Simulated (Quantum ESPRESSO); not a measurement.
# YHSe (P-6m2) in Quantum ESPRESSO: equation of state

Aim: energy against volume of YHSe in PBE, for its equilibrium volume and stiffness.

Program: Quantum ESPRESSO 7.5. These are calculated values, not measurements. Logs are shortened: lines on timing, memory, paths and dates and some standing lists are left out, and cuts for length are marked.

### Step 1. Starting point

Symmetry: P-6m2, No. 187, hexagonal system. Conventional cell: a = 3.841 Å, b = 3.841 Å, c = 3.916 Å, α = 90.00°, β = 90.00°, γ = 120.00°. Around Y (site symmetry -6m2) lie 3 H at 2.22 Å. Around Se (site symmetry -6m2) lie 6 Y at 2.96 Å and 6 H at 2.96 Å. H (site symmetry -6m2) has 3 Y at 2.22 Å as nearest neighbours.

The cell comes from a database or a generator and needn't be the stable form of this composition.

### Step 2. Single point, PBE, 15.67 Å³/atom

File pw.in:

```
&CONTROL
  calculation = 'scf'
  prefix = 'pwscf'
  outdir = './tmp'
  pseudo_dir = './pseudo'
  tprnfor = .true.
  tstress = .true.
  disk_io = 'nowf'
/
&SYSTEM
  ibrav = 0
  nat = 3
  ntyp = 3
  ecutwfc = 60
  ecutrho = 480
  nbnd = 15
  occupations = 'smearing'
  smearing = 'fd'
  degauss = 0.00367493
/
&ELECTRONS
  conv_thr = 6d-10
  electron_maxstep = 120
  mixing_beta = 0.5
/
ATOMIC_SPECIES
Y     88.9058 Y_pbe_v1.uspp.F.UPF
Se    78.9710 Se_pbe_v1.uspp.F.UPF
H      1.0080 H.pbe-rrkjus_psl.1.0.0.UPF
CELL_PARAMETERS angstrom
   3.7625229811    0.0000000000    0.0000000000
  -1.8812614905    3.2584404839    0.0000000000
   0.0000000000    0.0000000000    3.8356179570
ATOMIC_POSITIONS crystal
Y      0.0000000000    0.0000000000    0.0000000000
Se     0.6666666667    0.3333333333    0.5000000000
H      0.3333333333    0.6666666667    0.0000000000
K_POINTS automatic
8 8 7 0 0 0
```

Potentials or basis: SSSP 1.3 efficiency PBE.

Launch:

```sh
$ OMP_NUM_THREADS=1 pw.x -in pw.in > pw.out
```

pw.out:

```text
This program is part of the open-source Quantum ESPRESSO suite
     for quantum simulation of materials; please cite
[... 9 lines left out ...]
     --------------------
     sticks:   dense  smooth     PW     G-vecs:    dense   smooth      PW
     Sum        1663     847    253                56409    19949    3247

     Using Slab Decomposition

     bravais-lattice index     =            0
     lattice parameter (alat)  =       7.1101  a.u.
     unit-cell volume          =     317.3371 (a.u.)^3
     number of atoms/cell      =            3
     number of atomic types    =            3
     number of electrons       =        18.00
     number of Kohn-Sham states=           15
     kinetic-energy cutoff     =      60.0000  Ry
     charge density cutoff     =     480.0000  Ry
     scf convergence threshold =      6.0E-10
     mixing beta               =       0.5000
     number of iterations used =            8  plain     mixing
     Exchange-correlation= PBE
                           (   1   4   3   4   0   0   0)

     celldm(1)=   7.110138  celldm(2)=   0.000000  celldm(3)=   0.000000
     celldm(4)=   0.000000  celldm(5)=   0.000000  celldm(6)=   0.000000

     crystal axes: (cart. coord. in units of alat)
               a(1) = (   1.000000   0.000000   0.000000 )
               a(2) = (  -0.500000   0.866025   0.000000 )
               a(3) = (   0.000000   0.000000   1.019427 )

     reciprocal axes: (cart. coord. in units 2 pi/alat)
               b(1) = (  1.000000  0.577350 -0.000000 )
               b(2) = (  0.000000  1.154701  0.000000 )
               b(3) = (  0.000000 -0.000000  0.980943 )

     PseudoPot. # 1 for Y  read from file:
     Y_pbe_v1.uspp.F.UPF
     Pseudo is Ultrasoft + core correction, Zval = 11.0
     Generated by new atomic code, or converted to UPF format
     Using radial grid of  885 points,  6 beta functions with:
                l(1) =   0
                l(2) =   0
                l(3) =   1
                l(4) =   1
                l(5) =   2
                l(6) =   2
     Q(r) pseudized with  6 coefficients,  rinner =    1.200   1.200   1.200
                                                       1.200   1.200

     PseudoPot. # 2 for Se read from file:
     Se_pbe_v1.uspp.F.UPF
     Pseudo is Ultrasoft + core correction, Zval =  6.0
     Generated by new atomic code, or converted to UPF format
     Using radial grid of  877 points,  6 beta functions with:
                l(1) =   0
                l(2) =   0
                l(3) =   1
                l(4) =   1
                l(5) =   2
                l(6) =   2
     Q(r) pseudized with  8 coefficients,  rinner =    1.300   1.300   1.300
                                                       1.300   1.300

     PseudoPot. # 3 for H  read from file:
     H.pbe-rrkjus_psl.1.0.0.UPF
     Pseudo is Ultrasoft, Zval =  1.0
     Generated using "atomic" code by A. Dal Corso  v.5.1
     Using radial grid of  929 points,  2 beta functions with:
                l(1) =   0
                l(2) =   0
     Q(r) pseudized with 0 coefficients

     atomic species   valence    mass     pseudopotential
     Y                11.00    88.90580     Y ( 1.00)
     Se                6.00    78.97100     Se( 1.00)
     H                 1.00     1.00800     H ( 1.00)

     12 Sym. Ops. (no inversion) found

   Cartesian axes

     site n.     atom                  positions (alat units)
         1        Y      tau(   1) = (   0.0000000   0.0000000   0.0000000  )
         2        Se     tau(   2) = (   0.5000000   0.2886751   0.5097136  )
         3        H      tau(   3) = (  -0.0000000   0.5773503   0.0000000  )

     number of k points=    40  Fermi-Dirac smearing, width (Ry)=  0.0037
                       cart. coord. in units 2pi/alat
        k(    1) = (   0.0000000   0.0000000   0.0000000), wk =   0.0044643
        k(    2) = (   0.0000000   0.0000000   0.1401347), wk =   0.0089286
        k(    3) = (   0.0000000   0.0000000   0.2802695), wk =   0.0089286
        k(    4) = (   0.0000000   0.0000000   0.4204042), wk =   0.0089286
        k(    5) = (   0.0000000   0.1443376   0.0000000), wk =   0.0267857
        k(    6) = (   0.0000000   0.1443376   0.1401347), wk =   0.0535714
[... 32 lines left out ...]
        k(   39) = (   0.2500000   0.5773503   0.2802695), wk =   0.0535714
        k(   40) = (   0.2500000   0.5773503   0.4204042), wk =   0.0535714

     Dense  grid:    56409 G-vectors     FFT dimensions: (  50,  50,  54)

     Smooth grid:    19949 G-vectors     FFT dimensions: (  36,  36,  36)

     Check: negative core charge=   -0.000001

     Initial potential from superposition of free atoms

     starting charge      17.9955, renormalised to      18.0000

     negative rho (up, down):  4.296E-02 0.000E+00
     Starting wfcs are   18 randomized atomic wfcs

     Self-consistent Calculation

     iteration #  1     ecut=    60.00 Ry     beta= 0.50
     Davidson diagonalization with overlap
     ethr =  1.00E-02,  avg # of iterations =  3.7

     Threshold (ethr) on eigenvalues was too large:
     Diagonalizing with lowered threshold

     Davidson diagonalization with overlap
     ethr =  5.85E-04,  avg # of iterations =  1.3

     negative rho (up, down):  4.299E-02 0.000E+00

     total energy              =    -132.57230592 Ry
     estimated scf accuracy    <       0.10471824 Ry

     iteration #  2     ecut=    60.00 Ry     beta= 0.50
     Davidson diagonalization with overlap
     ethr =  5.82E-04,  avg # of iterations =  2.1

     negative rho (up, down):  4.313E-02 0.000E+00

     total energy              =    -132.58408169 Ry
     estimated scf accuracy    <       0.00566913 Ry

     iteration #  3     ecut=    60.00 Ry     beta= 0.50
     Davidson diagonalization with overlap
     ethr =  3.15E-05,  avg # of iterations =  4.0

     negative rho (up, down):  4.312E-02 0.000E+00

     total energy              =    -132.58482222 Ry
     estimated scf accuracy    <       0.00068803 Ry

     iteration #  4     ecut=    60.00 Ry     beta= 0.50
     Davidson diagonalization with overlap
     ethr =  3.82E-06,  avg # of iterations =  3.7
[... 19 lines left out ...]
     negative rho (up, down):  4.302E-02 0.000E+00

     total energy              =    -132.58492917 Ry
     estimated scf accuracy    <       0.00000014 Ry

     iteration #  7     ecut=    60.00 Ry     beta= 0.50
     Davidson diagonalization with overlap
     ethr =  7.54E-10,  avg # of iterations =  3.5

     negative rho (up, down):  4.302E-02 0.000E+00

     total energy              =    -132.58492923 Ry
     estimated scf accuracy    <          6.7E-09 Ry

     iteration #  8     ecut=    60.00 Ry     beta= 0.50
     Davidson diagonalization with overlap
     ethr =  3.74E-11,  avg # of iterations =  3.9

     negative rho (up, down):  4.302E-02 0.000E+00

     End of self-consistent calculation

          k = 0.0000 0.0000 0.0000 (  2495 PWs)   bands (ev):

   -31.6711 -11.6895 -11.5686 -11.5686  -3.1867   6.5372   8.5596   8.6225
     8.6225  11.7212  14.2702  14.2702  14.4448  14.4448  17.6486

          k = 0.0000 0.0000 0.1401 (  2496 PWs)   bands (ev):

   -31.6689 -11.7439 -11.5649 -11.5649  -3.0222   5.8078   8.7032   8.7032
     9.0629  12.0751  13.2288  13.2288  15.1652  15.1652  18.3138

          k = 0.0000 0.0000 0.2803 (  2508 PWs)   bands (ev):

   -31.6640 -11.8623 -11.5564 -11.5564  -2.6229   4.6339   8.8904   8.8904
     9.7337  12.4285  12.4285  13.1277  14.8382  14.8382  18.1510

          k = 0.0000 0.0000 0.4204 (  2484 PWs)   bands (ev):

   -31.6601 -11.9539 -11.5496 -11.5496  -2.2593   3.8297   9.0418   9.0418
    10.1266  12.1060  12.1060  14.2029  14.2029  14.7425  16.5351

          k = 0.0000 0.1443 0.0000 (  2497 PWs)   bands (ev):

   -31.6668 -11.6813 -11.6332 -11.5805  -3.0394   6.3347   8.2777   8.4165
     8.6617  12.5724  13.5890  14.2898  14.3239  14.6610  18.1552

          k = 0.0000 0.1443 0.1401 (  2502 PWs)   bands (ev):

   -31.6647 -11.7345 -11.6266 -11.5766  -2.8951   5.8284   7.9762   8.7010
     9.0229  12.7659  13.2428  13.4340  14.8682  15.2426  18.2137
[... 31 lines left out ...]
          k = 0.0000 0.4330 0.0000 (  2481 PWs)   bands (ev):

   -31.6459 -11.9270 -11.6414 -11.6376  -2.2849   4.9846   7.8514   8.0693
     8.7668  12.5720  13.8204  14.9080  15.0099  15.0119  17.7304

          k = 0.0000 0.4330 0.1401 (  2489 PWs)   bands (ev):

   -31.6439 -11.9155 -11.6819 -11.6328  -2.2548   5.1037   7.4172   8.1316
     8.5903  13.1654  13.8629  13.9012  15.3431  16.1272  17.9329

          k = 0.0000 0.4330 0.2803 (  2501 PWs)   bands (ev):

   -31.6394 -11.8894 -11.7714 -11.6220  -2.1914   5.4051   6.8338   7.9331
     8.2353  13.2712  14.1502  14.6898  16.0338  16.7187  17.8926

          k = 0.0000 0.4330 0.4204 (  2495 PWs)   bands (ev):

   -31.6357 -11.8673 -11.8425 -11.6132  -2.1445   5.6550   6.6890   7.4286
     7.9823  13.7626  14.4142  15.2516  16.5712  17.1912  17.8675

          k = 0.0000-0.5774 0.0000 (  2480 PWs)   bands (ev):

   -31.6416 -11.9845 -11.6493 -11.6331  -2.1152   4.7240   7.7528   7.9641
     8.7718  13.0778  13.7290  14.8793  14.9465  15.3358  16.8205

          k = 0.0000-0.5774 0.1401 (  2498 PWs)   bands (ev):

   -31.6396 -11.9715 -11.6718 -11.6443  -2.1138   4.8705   7.4725   7.9469
     8.5520  13.6012  13.7147  14.1233  15.4122  15.8745  17.6843

          k = 0.0000-0.5774 0.2803 (  2496 PWs)   bands (ev):

   -31.6351 -11.9418 -11.7573 -11.6331  -2.1160   5.2903   6.9827   7.6808
     8.1321  13.2145  14.8993  14.9491  15.7312  16.3942  18.8072

          k = 0.0000-0.5774 0.4204 (  2506 PWs)   bands (ev):

   -31.6315 -11.9175 -11.8248 -11.6240  -2.1228   5.9078   6.5900   7.1275
     7.8450  13.8433  15.3445  15.5290  16.6842  16.6995  17.7997

          k = 0.1250 0.2165 0.0000 (  2487 PWs)   bands (ev):

   -31.6594 -11.7331 -11.6673 -11.6083  -2.7823   5.8910   8.1249   8.1999
     8.6749  12.8228  13.5383  13.9788  14.6597  15.1178  18.5711

          k = 0.1250 0.2165 0.1401 (  2494 PWs)   bands (ev):

   -31.6573 -11.7361 -11.7046 -11.6039  -2.6747   5.7398   7.5017   8.3756
     8.9692  12.6787  13.6603  14.0559  14.9036  15.4377  17.9531

          k = 0.1250 0.2165 0.2803 (  2493 PWs)   bands (ev):

   -31.6526 -11.8239 -11.7046 -11.5939  -2.4229   5.1554   7.3783   8.4315
     8.8997  12.6895  13.6682  14.3361  15.2327  15.7194  18.1446

          k = 0.1250 0.2165 0.4204 (  2486 PWs)   bands (ev):

   -31.6488 -11.9036 -11.6930 -11.5858  -2.2077   4.6181   7.7266   8.4382
     8.4777  12.8950  13.8523  14.0446  15.3627  16.2681  18.4832

          k = 0.1250 0.3608 0.0000 (  2495 PWs)   bands (ev):

   -31.6490 -11.8632 -11.6532 -11.6473  -2.4027   5.2998   7.8032   7.9416
     8.8796  12.4289  13.4650  14.4352  15.2631  15.6548  18.8161

          k = 0.1250 0.3608 0.1401 (  2481 PWs)   bands (ev):
[... 54 lines left out ...]
          k = 0.2500 0.5774 0.0000 (  2489 PWs)   bands (ev):

   -31.6385 -11.9044 -11.7854 -11.6273  -2.0040   5.3188   6.4646   7.7771
     9.3864  12.4860  12.8985  13.9329  17.0381  17.1024  18.5600

          k = 0.2500 0.5774 0.1401 (  2485 PWs)   bands (ev):

   -31.6365 -11.8930 -11.7775 -11.6644  -2.0208   5.4338   6.6461   7.4655
     8.7790  13.2743  13.4039  14.2323  16.4335  17.1869  18.4922

          k = 0.2500 0.5774 0.2803 (  2493 PWs)   bands (ev):

   -31.6321 -11.8675 -11.7597 -11.7461  -2.0608   5.7062   6.8740   7.1764
     7.8210  14.2159  14.5298  15.1203  15.9241  16.7746  17.6055

          k = 0.2500 0.5774 0.4204 (  2505 PWs)   bands (ev):

   -31.6286 -11.8475 -11.8117 -11.7434  -2.0950   6.0180   6.5332   7.1320
     7.6335  14.6802  14.8458  15.7148  16.0476  16.7886  17.5864

     the Fermi energy is    10.9382 ev

!    total energy              =    -132.58492924 Ry
     estimated scf accuracy    <          4.0E-10 Ry
     smearing contrib. (-TS)   =      -0.00000000 Ry
     internal energy E=F+TS    =    -132.58492924 Ry

     The total energy is F=E-TS. E is the sum of the following terms:
     one-electron contribution =     -10.99854493 Ry
     hartree contribution      =      13.39160734 Ry
     xc contribution           =     -52.63201095 Ry
     ewald contribution        =     -82.34598069 Ry

     convergence has been achieved in   8 iterations

     negative rho (up, down):  4.302E-02 0.000E+00

     Forces acting on atoms (cartesian axes, Ry/au):

     atom    1 type  1   force =     0.00000000    0.00000000    0.00000000
     atom    2 type  2   force =     0.00000000    0.00000000    0.00000000
     atom    3 type  3   force =     0.00000000    0.00000000    0.00000000

     Total force =     0.000000     Total SCF correction =     0.000000

     Computing stress (Cartesian axis) and pressure

     negative rho (up, down):  4.302E-02 0.000E+00
          total   stress  (Ry/bohr**3)                   (kbar)     P=       59.46
   0.00040802  -0.00000000   0.00000000           60.02       -0.00        0.00
  -0.00000000   0.00040802   0.00000000           -0.00       60.02        0.00
   0.00000000   0.00000000   0.00039664            0.00        0.00       58.35

=------------------------------------------------------------------------------=
   JOB DONE.
=------------------------------------------------------------------------------=
```

Run time: 27 s. Hardware: 1 thread of Arm Neoverse V2, shared host; peak memory 0.25 GiB.

Results:

| Item | Value |
| --- | --- |
| Free energy | -1803.9099 eV |
| Pressure | 5.9 GPa |
| Band gap on the k mesh | 1.59 eV, indirect (least direct gap 1.98 eV) |

Caveat: an odd mesh through Γ misses points on the zone boundary, where band edges often lie.

### Step 3. Single point, PBE, 16.01 Å³/atom

Changes to pw.in since step 2:

```diff
@@ -30,5 +30,5 @@
 CELL_PARAMETERS angstrom
-   3.7625229811    0.0000000000    0.0000000000
-  -1.8812614905    3.2584404839    0.0000000000
-   0.0000000000    0.0000000000    3.8356179570
+   3.7890204948    0.0000000000    0.0000000000
+  -1.8945102474    3.2813880040    0.0000000000
+   0.0000000000    0.0000000000    3.8626302410
 ATOMIC_POSITIONS crystal
```

Potentials or basis: SSSP 1.3 efficiency PBE.

Launch:

```sh
$ OMP_NUM_THREADS=1 pw.x -in pw.in > pw.out
```

It took 28 s on 1 thread of Arm Neoverse V2, shared host; peak memory 0.25 GiB.

Results (log left out):

```yaml
Free_energy: -1803.9403 eV
Pressure: 3.8 GPa
Band_gap_on_the_k_mesh: 1.60 eV, indirect (least direct gap 1.99 eV)
```

Caveat: an odd mesh through Γ misses points on the zone boundary, where band edges often lie.

### Step 4. Single point, PBE, 16.34 Å³/atom

Changes to pw.in since step 3:

```diff
@@ -30,5 +30,5 @@
 CELL_PARAMETERS angstrom
-   3.7890204948    0.0000000000    0.0000000000
-  -1.8945102474    3.2813880040    0.0000000000
-   0.0000000000    0.0000000000    3.8626302410
+   3.8151524964    0.0000000000    0.0000000000
+  -1.9075762482    3.3040189812    0.0000000000
+   0.0000000000    0.0000000000    3.8892699121
 ATOMIC_POSITIONS crystal
```

Launch:

```sh
$ OMP_NUM_THREADS=1 pw.x -in pw.in > pw.out
```

Wall time 29 s (1 thread of Arm Neoverse V2, shared host); peak memory 0.26 GiB.

It converged, with:

```
Free energy            : -1803.9580 eV
Pressure               : 1.9 GPa
Band gap on the k mesh : 1.59 eV, indirect (least direct gap 1.99 eV)
```

Caveat: an odd mesh through Γ misses points on the zone boundary, where band edges often lie.

### Step 5. Single point, PBE, 16.68 Å³/atom

Changes to pw.in since step 4:

```diff
@@ -30,5 +30,5 @@
 CELL_PARAMETERS angstrom
-   3.8151524964    0.0000000000    0.0000000000
-  -1.9075762482    3.3040189812    0.0000000000
-   0.0000000000    0.0000000000    3.8892699121
+   3.8409313358    0.0000000000    0.0000000000
+  -1.9204656679    3.3263441110    0.0000000000
+   0.0000000000    0.0000000000    3.9155495600
 ATOMIC_POSITIONS crystal
```

Launch:

```sh
$ OMP_NUM_THREADS=1 pw.x -in pw.in > pw.out
```

Run time: 30 s. Hardware: 1 thread of Arm Neoverse V2, shared host; peak memory 0.26 GiB.

The run converged. Its results:

* Free energy: -1803.9643 eV
* Pressure: 0.1 GPa
* Band gap on the k mesh: 1.59 eV, indirect (least direct gap 2.00 eV)

Caveat: an odd mesh through Γ misses points on the zone boundary, where band edges often lie.

### Step 6. Single point, PBE, 17.01 Å³/atom

Changes to pw.in since step 5:

```diff
@@ -30,5 +30,5 @@
 CELL_PARAMETERS angstrom
-   3.8409313358    0.0000000000    0.0000000000
-  -1.9204656679    3.3263441110    0.0000000000
-   0.0000000000    0.0000000000    3.9155495600
+   3.8663687085    0.0000000000    0.0000000000
+  -1.9331843542    3.3483735219    0.0000000000
+   0.0000000000    0.0000000000    3.9414811075
 ATOMIC_POSITIONS crystal
```

Potentials or basis: SSSP 1.3 efficiency PBE.

Launch:

```sh
$ OMP_NUM_THREADS=1 pw.x -in pw.in > pw.out
```

It took 33 s on 1 thread of Arm Neoverse V2, shared host; peak memory 0.27 GiB.

It converged, with:

```yaml
Free_energy: -1803.9603 eV
Pressure: -1.4 GPa
Band_gap_on_the_k_mesh: 1.59 eV, indirect (least direct gap 2.00 eV)
```

Caveat: an odd mesh through Γ misses points on the zone boundary, where band edges often lie.

### Step 7. Single point, PBE, 17.34 Å³/atom

Changes to pw.in since step 6:

```diff
@@ -30,5 +30,5 @@
 CELL_PARAMETERS angstrom
-   3.8663687085    0.0000000000    0.0000000000
-  -1.9331843542    3.3483735219    0.0000000000
-   0.0000000000    0.0000000000    3.9414811075
+   3.8914757023    0.0000000000    0.0000000000
+  -1.9457378511    3.3701168164    0.0000000000
+   0.0000000000    0.0000000000    3.9670758578
 ATOMIC_POSITIONS crystal
```

Launch:

```sh
$ OMP_NUM_THREADS=1 pw.x -in pw.in > pw.out
```

It took 34 s on 1 thread of Arm Neoverse V2, shared host; peak memory 0.27 GiB.

The run converged. Its results:

```
Free energy            : -1803.9469 eV
Pressure               : -2.9 GPa
Band gap on the k mesh : 1.59 eV, indirect (least direct gap 2.00 eV)
```

Caveat: an odd mesh through Γ misses points on the zone boundary, where band edges often lie.

### Step 8. Single point, PBE, 17.68 Å³/atom

Changes to pw.in since step 7:

```diff
@@ -30,5 +30,5 @@
 CELL_PARAMETERS angstrom
-   3.8914757023    0.0000000000    0.0000000000
-  -1.9457378511    3.3701168164    0.0000000000
-   0.0000000000    0.0000000000    3.9670758578
+   3.9162628400    0.0000000000    0.0000000000
+  -1.9581314200    3.3915831074    0.0000000000
+   0.0000000000    0.0000000000    3.9923445382
 ATOMIC_POSITIONS crystal
```

Launch:

```sh
$ OMP_NUM_THREADS=1 pw.x -in pw.in > pw.out
```

Wall time 34 s (1 thread of Arm Neoverse V2, shared host); peak memory 0.28 GiB.

Results (log left out):

```
Free energy            : -1803.9250 eV
Pressure               : -4.1 GPa
Band gap on the k mesh : 1.58 eV, indirect (least direct gap 2.00 eV)
```

Caveat: an odd mesh through Γ misses points on the zone boundary, where band edges often lie.

### Step 9. Equation of state, PBE

Potentials or basis: SSSP 1.3 efficiency PBE.

This step only gathers the single runs of the series.

What came out:

```
Equilibrium volume                        : 16.71 Å³/atom
Bulk modulus at fixed shape and positions : 82 GPa
Pressure derivative of the bulk modulus   : 4.1
```

Energy against volume, from the lowest point:
| volume (Å³/atom) | energy (meV/atom) |
| --- | --- |
| 15.675 | 18.15 |
| 16.008 | 8.01 |
| 16.342 | 2.09 |
| 16.675 | 0.00 |
| 17.009 | 1.35 |
| 17.342 | 5.82 |
| 17.676 | 13.10 |

Caveat: the cell was scaled at fixed shape and fractional positions, which overstates the stiffness of a crystal with free parameters, most of all of layers and chains.
